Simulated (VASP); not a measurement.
# Li2Se (Fm-3m) in VASP: notebook, part 3 of 3

VASP 6.6.1. The steps go on from the part before.

## (4) Band structure, PBE

Input file POSCAR:

```
Li2Se
1.0
    0.0000000000      3.0025000000      3.0025000000
    3.0025000000      0.0000000000      3.0025000000
    3.0025000000      3.0025000000      0.0000000000
Se Li
1 2
Direct
    0.0000000000      0.0000000000      0.0000000000
    0.7500000000      0.7500000000      0.7500000000
    0.2500000000      0.2500000000      0.2500000000
```

Input file INCAR.step1:

```
ALGO = Fast
EDIFF = 1E-7
ENCUT = 600
GGA = PE
ISIF = 2
ISMEAR = -1
LASPH = T
LCHARG = T
LREAL = F
LWAVE = F
NELM = 100
PREC = Accurate
SIGMA = 0.05
```

Input file KPOINTS.step1:

```
k-points
0
Gamma
  8 8 8
```

Input file INCAR.step2:

```
ALGO = Fast
EDIFF = 1E-7
ENCUT = 600
GGA = PE
ICHARG = 11
ISIF = 2
ISMEAR = 0
LASPH = T
LCHARG = F
LREAL = F
LWAVE = F
NELM = 100
PREC = Accurate
SIGMA = 0.05
```

Input file KPOINTS.step2:

```
path GXWKGLUWLK,UX
15
line-mode
reciprocal
 0.0000000000  0.0000000000  0.0000000000  G
 0.5000000000  0.0000000000  0.5000000000  X

 0.5000000000  0.0000000000  0.5000000000  X
 0.5000000000  0.2500000000  0.7500000000  W

 0.5000000000  0.2500000000  0.7500000000  W
 0.3750000000  0.3750000000  0.7500000000  K

 0.3750000000  0.3750000000  0.7500000000  K
 0.0000000000  0.0000000000  0.0000000000  G

 0.0000000000  0.0000000000  0.0000000000  G
 0.5000000000  0.5000000000  0.5000000000  L

 0.5000000000  0.5000000000  0.5000000000  L
 0.6250000000  0.2500000000  0.6250000000  U

 0.6250000000  0.2500000000  0.6250000000  U
 0.5000000000  0.2500000000  0.7500000000  W

 0.5000000000  0.2500000000  0.7500000000  W
 0.5000000000  0.5000000000  0.5000000000  L

 0.5000000000  0.5000000000  0.5000000000  L
 0.3750000000  0.3750000000  0.7500000000  K

 0.6250000000  0.2500000000  0.6250000000  U
 0.5000000000  0.0000000000  0.5000000000  X
```

Potentials or basis: VASP PAW PBE potentials, release 64 (Se_GW, Li_sv_GW).

The run is started by

```sh
cat potpaw_PBE.64/Se_GW/POTCAR potpaw_PBE.64/Li_sv_GW/POTCAR > POTCAR
cp INCAR.step1 INCAR
cp KPOINTS.step1 KPOINTS
mpirun -np 1 vasp_std > vasp.out
cp INCAR.step2 INCAR
cp KPOINTS.step2 KPOINTS
mpirun -np 1 vasp_std > vasp.out
```

OUTCAR:

```text
EDIFF = 1E-7
   ENCUT = 600
   GGA = PE
   ICHARG = 11
   ISIF = 2
   ISMEAR = 0
   LASPH = T
   LREAL = F
   NELM = 100
   PREC = Accurate

 ion  position               nearest neighbor table
   1  0.000  0.000  0.000-
   2  0.750  0.750  0.750-
   3  0.250  0.250  0.250-

  LATTYP: Found a face centered cubic cell.
 ALAT       =     6.0050000000

  Lattice vectors:

[... 496 lines left out ...]

------------------------ aborting loop because EDIFF is reached ----------------------------------------

  FORCE on cell =-STRESS in cart. coord.  units (eV):
  Direction    XX          YY          ZZ          XY          YZ          ZX
  --------------------------------------------------------------------------------------
  -------------------------------------------------------------------------------------
  Total       -0.2841617     -0.2841617     -0.2841617     -0.0000000     -0.0000000      0.0000000
  in kB       -8.4100198     -8.4100198     -8.4100198     -0.0000000     -0.0000000      0.0000000
  external PRESSURE =      -8.4100198 kB  Pullay stress =       0.0000000 kB

 VOLUME and BASIS-vectors are now :
 -----------------------------------------------------------------------------
  energy-cutoff  :      600.00
  volume of cell :       54.14
      direct lattice vectors                 reciprocal lattice vectors
     0.000000000  3.002500000  3.002500000    -0.166527893  0.166527893  0.166527893
     3.002500000  0.000000000  3.002500000     0.166527893 -0.166527893  0.166527893
     3.002500000  3.002500000  0.000000000     0.166527893  0.166527893 -0.166527893

 POSITION                                       TOTAL-FORCE (eV/Angst)
 -----------------------------------------------------------------------------------
      0.00000      0.00000      0.00000         0.000000      0.000000      0.000000
      4.50375      4.50375      4.50375         0.000000      0.000000      0.000000
      1.50125      1.50125      1.50125        -0.000000     -0.000000     -0.000000
 -----------------------------------------------------------------------------------
    total drift:                                0.000000      0.000000      0.000000

  FREE ENERGIE OF THE ION-ELECTRON SYSTEM (eV)
  ---------------------------------------------------
  free  energy   TOTEN  =       -14.9119776143 eV

  energy  without entropy=      -14.9119776143  energy(sigma->0) =      -14.91197761
```

OUTCAR.step1:

```text
EDIFF = 1E-7
   ENCUT = 600
   GGA = PE
   ISIF = 2
[... 540 lines left out ...]
      0.00000      0.00000      0.00000         0.000000     -0.000000      0.000000
      4.50375      4.50375      4.50375         0.000000      0.000000      0.000000
      1.50125      1.50125      1.50125        -0.000000     -0.000000     -0.000000
 -----------------------------------------------------------------------------------
    total drift:                                0.000000      0.000000      0.000000

  FREE ENERGIE OF THE ION-ELECTRON SYSTEM (eV)
  ---------------------------------------------------
  free  energy   TOTEN  =       -14.6968485648 eV

  energy  without entropy=      -14.6968485648  energy(sigma->0) =      -14.69684856
```

OSZICAR.step1:

```text
N       E                     dE             d eps       ncg     rms          rms(c)
DAV:   1     0.360854347265E+02    0.36085E+02   -0.71883E+03   622   0.126E+03
DAV:   2    -0.116454429415E+02   -0.47731E+02   -0.44851E+02   662   0.265E+02
DAV:   3    -0.148127035139E+02   -0.31673E+01   -0.31492E+01   746   0.516E+01
DAV:   4    -0.148710486025E+02   -0.58345E-01   -0.58301E-01   812   0.766E+00
DAV:   5    -0.148714070098E+02   -0.35841E-03   -0.35839E-03   712   0.435E-01    0.106E+01
RMM:   6    -0.147010813845E+02    0.17033E+00   -0.20202E-01   653   0.228E+00    0.683E+00
RMM:   7    -0.146997545280E+02    0.13269E-02   -0.26625E-01   736   0.280E+00    0.120E+00
RMM:   8    -0.146963873018E+02    0.33672E-02   -0.23376E-02   649   0.109E+00    0.136E-01
RMM:   9    -0.146965832275E+02   -0.19593E-03   -0.15797E-03   807   0.530E-01    0.792E-02
RMM:  10    -0.146968193657E+02   -0.23614E-03   -0.62516E-04   758   0.233E-01    0.132E-02
RMM:  11    -0.146968468425E+02   -0.27477E-04   -0.13951E-04   849   0.130E-01    0.212E-02
RMM:  12    -0.146968488215E+02   -0.19790E-05   -0.32235E-05   929   0.588E-02    0.271E-03
RMM:  13    -0.146968487463E+02    0.75176E-07   -0.24620E-06   871   0.211E-02    0.200E-03
RMM:  14    -0.146968485795E+02    0.16680E-06   -0.70159E-07   752   0.813E-03    0.113E-03
RMM:  15    -0.146968485648E+02    0.14732E-07   -0.12511E-07   580   0.495E-03
   1 F= -.14696849E+02 E0= -.14696849E+02  d E =-.265895E-11
```

It took 2.5 min on 1 thread of Intel Xeon Platinum 8175M at 2.50GHz (Skylake/Cascade Lake), shared host; peak memory 0.28 GiB.

What came out:

```
Band gap on the k mesh  : 2.97 eV, indirect (least direct gap 3.37 eV)
Band gap along the path : 2.97 eV, indirect (least direct gap 3.37 eV)
```

Levels at the corners of the path, in eV from the valence-band top:
```
point  band 4  band 5  band 6  band 7  band 8  band 9
    Γ    0.00    0.00    0.00    3.37    5.62    5.62
    X   -2.28   -1.43   -1.43    2.97    6.16   10.31
    X   -2.28   -1.43   -1.43    2.97    6.16   10.31
    W   -1.90   -1.90   -1.75    5.15    6.37    8.02
    W   -1.90   -1.90   -1.75    5.15    6.37    8.02
    K   -2.09   -2.06   -1.17    4.10    7.23    8.44
    K   -2.09   -2.06   -1.17    4.10    7.23    8.44
    Γ    0.00    0.00    0.00    3.37    5.62    5.62
    Γ    0.00    0.00    0.00    3.37    5.62    5.62
    L   -2.90   -0.53   -0.53    5.09    5.96    5.96
    L   -2.90   -0.53   -0.53    5.09    5.96    5.96
    U   -2.09   -2.06   -1.17    4.10    7.23    8.44
    U   -2.09   -2.06   -1.17    4.10    7.23    8.44
    W   -1.90   -1.90   -1.75    5.15    6.37    8.02
    W   -1.90   -1.90   -1.75    5.15    6.37    8.02
    L   -2.90   -0.53   -0.53    5.09    5.96    5.96
    L   -2.90   -0.53   -0.53    5.09    5.96    5.96
    K   -2.09   -2.06   -1.17    4.10    7.23    8.44
    U   -2.09   -2.06   -1.17    4.10    7.23    8.44
    X   -2.28   -1.43   -1.43    2.97    6.16   10.31
```

Caveat: the log is that of the step along the path at fixed density, whose energy, stress, charges and moments have no meaning. PBE gaps usually lie below the measured ones, often by a third to a half.

## (5) Band structure, PBE

POSCAR is that of step 4.

Input file INCAR.step1:

```
SYSTEM = Li2Se
PREC = Accurate
ENCUT = 550
EDIFF = 1E-6
ISMEAR = -1
SIGMA = 0.05
LREAL = .False.
LASPH = .True.
NELM = 60
ALGO = Fast
ISIF = 2
LWAVE = .False.
LCHARG = .True.
GGA = PE
NBANDS = 11
```

Input file KPOINTS.step1:

```
Automatic mesh
0
Gamma
  8 8 8
  0 0 0
```

Input file INCAR.step2:

```
SYSTEM = Li2Se
PREC = Accurate
ENCUT = 550
EDIFF = 1E-6
ISMEAR = 0
SIGMA = 0.05
LREAL = .False.
LASPH = .True.
NELM = 60
ALGO = Fast
ISIF = 2
LWAVE = .False.
LCHARG = .False.
GGA = PE
NBANDS = 11
ICHARG = 11
```

KPOINTS.step2 is that of step 4.

Potentials or basis: VASP PAW PBE potentials, release 64 (Se_GW, Li_GW).

The run is started by

```sh
cat potpaw_PBE.64/Se_GW/POTCAR potpaw_PBE.64/Li_GW/POTCAR > POTCAR
cp INCAR.step1 INCAR
cp KPOINTS.step1 KPOINTS
mpirun -np 1 vasp_std > vasp.out
cp INCAR.step2 INCAR
cp KPOINTS.step2 KPOINTS
mpirun -np 1 vasp_std > vasp.out
```

Run time: 85 s. Hardware: 1 thread of Intel Xeon Platinum 8175M at 2.50GHz (Skylake/Cascade Lake), shared host; peak memory 0.25 GiB.

Results (log left out):

```
Band gap on the k mesh  : 2.97 eV, indirect (least direct gap 3.37 eV)
Band gap along the path : 2.97 eV, indirect (least direct gap 3.37 eV)
```

Levels at the corners of the path, in eV from the valence-band top:
| point | band 1 | band 2 | band 3 | band 4 | band 5 | band 6 | band 7 | band 8 |
| --- | --- | --- | --- | --- | --- | --- | --- | --- |
| Γ | -11.40 | 0.00 | 0.00 | 0.00 | 3.37 | 5.62 | 5.62 | 5.62 |
| X | -10.92 | -2.28 | -1.43 | -1.43 | 2.97 | 6.16 | 10.31 | 10.31 |
| X | -10.92 | -2.28 | -1.43 | -1.43 | 2.97 | 6.16 | 10.31 | 10.31 |
| W | -10.91 | -1.90 | -1.90 | -1.75 | 5.15 | 6.38 | 8.02 | 8.02 |
| W | -10.91 | -1.90 | -1.90 | -1.75 | 5.15 | 6.38 | 8.02 | 8.02 |
| K | -10.92 | -2.09 | -2.07 | -1.17 | 4.10 | 7.23 | 8.44 | 8.93 |
| K | -10.92 | -2.09 | -2.07 | -1.17 | 4.10 | 7.23 | 8.44 | 8.93 |
| Γ | -11.40 | 0.00 | 0.00 | 0.00 | 3.37 | 5.62 | 5.62 | 5.62 |
| Γ | -11.40 | 0.00 | 0.00 | 0.00 | 3.37 | 5.62 | 5.62 | 5.62 |
| L | -11.03 | -2.90 | -0.53 | -0.53 | 5.10 | 5.96 | 5.96 | 7.95 |
| L | -11.03 | -2.90 | -0.53 | -0.53 | 5.10 | 5.96 | 5.96 | 7.95 |
| U | -10.92 | -2.09 | -2.07 | -1.17 | 4.10 | 7.23 | 8.44 | 8.93 |
| U | -10.92 | -2.09 | -2.07 | -1.17 | 4.10 | 7.23 | 8.44 | 8.93 |
| W | -10.91 | -1.90 | -1.90 | -1.75 | 5.15 | 6.38 | 8.02 | 8.02 |
| W | -10.91 | -1.90 | -1.90 | -1.75 | 5.15 | 6.38 | 8.02 | 8.02 |
| L | -11.03 | -2.90 | -0.53 | -0.53 | 5.10 | 5.96 | 5.96 | 7.95 |
| L | -11.03 | -2.90 | -0.53 | -0.53 | 5.10 | 5.96 | 5.96 | 7.95 |
| K | -10.92 | -2.09 | -2.07 | -1.17 | 4.10 | 7.23 | 8.44 | 8.93 |
| U | -10.92 | -2.09 | -2.07 | -1.17 | 4.10 | 7.23 | 8.44 | 8.93 |
| X | -10.92 | -2.28 | -1.43 | -1.43 | 2.97 | 6.16 | 10.31 | 10.31 |

Caveat: the log is that of the step along the path at fixed density, whose energy, stress, charges and moments have no meaning. As with any semilocal functional, this PBE gap is likely too small.

## (6) The reference run

An earlier run on the cell as given: functional PBE; potentials or basis VASP PAW PBE potentials, release 64 (Se, Li_sv); cutoff 520 eV; k mesh 8 × 8 × 8; occupations fermi-dirac, width 0.05 eV; no spin polarisation.

* Band gap on the k mesh: 2.97 eV, indirect (least direct gap 3.39 eV)

## (7) The runs side by side

```tsv
task	potentials or basis	cutoff (eV)	gap on the mesh (eV)
band structure	VASP PAW PBE potentials, release 64 (Se, Li)	500	2.98
band structure	VASP PAW PBE potentials, release 64 (Se, Li_sv)	520	2.97
band structure	VASP PAW PBE potentials, release 64 (Se_GW, Li_sv_GW)	600	2.97
band structure	VASP PAW PBE potentials, release 64 (Se_GW, Li_GW)	550	2.97
single point	VASP PAW PBE potentials, release 64 (Se, Li_sv)	520	2.97
```

Alike in all rows: level PBE; no spin polarisation; cell as given; k mesh 8 × 8 × 8; smearing fermi-dirac 0.05 eV.

Caveats: the cutoff is under 1.25 times the usual one of these potentials, so pressure, stress and relaxed cells hold a basis-set (Pulay) error (some runs).

Absolute energies hang on the potentials; compare differences alone.
